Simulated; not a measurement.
**CoSn$_{2}$: strain energy, fitted**

CoSn$_{2}$, I4/mcm, a = 6.381 Å, c = 5.482 Å. The structure is a COD entry; whether it is the stable form wasn't checked. The program: PBE, PAW, 420 eV, Γ-centred 6×6×8 mesh on 12 atoms, Gaussian smearing 0.10 eV; no spin polarisation. Series: uniaxial strain along c, with a, b and atoms relaxed; x is the strain in per cent. y is the free energy over the unstrained cell, V0 = 18.599 Å³/atom.

| x (%) | y (meV/atom) |
| --- | --- |
| -4.0 | 17.50 |
| -2.0 | 4.34 |
| 0.0 | 0.00 |
| 2.0 | ? |
| 4.0 | 12.24 |

Task: Fit y = c2 x² + c3 x³ to the other rows, turn c2 into a modulus, and predict the missing energy.

Result: Least squares on the rows shown. y = 0.93158 x² − 0.041370 x³. In eV per unit strain² c2 is 9.316; this is Young's modulus along the axis (E = ½ Y V0 ε²): 2 × 9.316 × 160.2 / (18.599) = 160 GPa. The unstrained cell keeps some stress along the strain, worth a slope of -0.16 meV/atom per %, which the form leaves out. At x = 2.0 the fit asked for gives 3.40 meV/atom. The run gave 3.08 meV/atom, so the fit is 0.32 meV/atom too high, within twice the rms miss on the fitted rows (0.17 meV/atom).

Spin polarisation was left out, and a magnetic state may lie lower.

Wall times with 12 atoms in the input, where recorded: PBE single point, 59 s; PBE cell relaxation (4 runs), 5.5 to 7.9 min each. They ran on one thread of Intel Xeon at 2.7 GHz. This isn't a like-for-like benchmark. The hosts were shared, so the times are rough. The program was a development build.
